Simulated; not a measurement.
A run of the program is set up as follows.

File input.yaml:

```yaml
crystal:
  lattice:
    - [3.849486, 0.0, 0.0]
    - [0.0, 1.92723, 5.090512]
    - [0.0, -1.92723, 5.090512]
  atoms:
    - { symbol: Zr, position: [0.5, 0.856287, 0.856287] }
    - { symbol: Zr, position: [0.0, 0.143421, 0.143421] }
    - { symbol: Si, position: [0.5, 0.579731, 0.579731] }
    - { symbol: Al, position: [0.0, 0.42056, 0.42056] }
kpoints:
  mp_grid: { grid: [7, 7, 7] }
scf:
  occupations: { method: fermi_dirac, width: 0.05 }
hamiltonian:
  xc: pbesol
  pseudopotentials: { kind: all_electron, lapw: { basis_error: 0.001 } }
output:
  forces: true
  stress: true
  eigenvalues: true
  populations: true
```

Potentials or basis: all-electron LAPW, scalar-relativistic.

The run is started by

```bash
$ dft run input.yaml --threads 2 --pin off --max-ram 8192MiB --backend cpu --events-out ev --progress --plain --runs-dir out
```

Problem. What does it give for the band gap on the k mesh?

Solution. None (metal or under the smearing width).

Problem. Estimate the largest force.

Solution. 0.076 eV/Å.

Forces on the atoms (eV/Å):
```
Zr   0.000  0.000 -0.076
Zr   0.000  0.000  0.042
Si   0.000  0.000  0.021
Al   0.000  0.000  0.013
```

Time and hardware: the PBEsol single point behind this (4 atoms in its input) needed 40 s (wall time) on 2 threads of Arm Neoverse V2, with a peak memory of 0.54 GiB. The host was shared with other jobs. The program was a development build.
